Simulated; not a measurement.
Crystal: TePt.

```xyz
4
Lattice="1.9816 1.1441 6.6610 -1.9816 1.1441 6.6610 0.0000 -2.2881 6.6610" Properties=species:S:1:pos:R:3 pbc="T T T"
Pt    0.0000    0.0000    2.5911
Pt    0.0000    0.0000   17.3920
Te    0.0000    0.0000    8.0332
Te    0.0000    0.0000   11.9499
```

Base run:

```yaml
Program: an electronic-structure code
Functional: LDA
Potentials_or_basis: all-electron LAPW, scalar-relativistic
Cutoff: 288 eV
Density_cutoff: 1152 eV
Basis_error_allowed: 0.002 eV/atom
k_mesh: 8 × 8 × 8
Occupations: fermi-dirac, width 0.05 eV
Spin: no spin polarisation
```

Its results: pressure -2.8 GPa; largest force 0.213 eV/Å.

Task: The run is repeated on the same cell with these changes: functional from LDA to r2SCAN. What comes out?

Result: Pressure 2.6 GPa; largest force 0.118 eV/Å.

Not every run made on this cell is shown here.

Wall time of the runs with 4 atoms in the input: LDA band structure, 69 s; r2SCAN band structure, 76 s. They ran on 2 threads of Arm Neoverse V1. Each time covers all that its run computed. The hosts were shared, so the times are rough. The program was a development build.
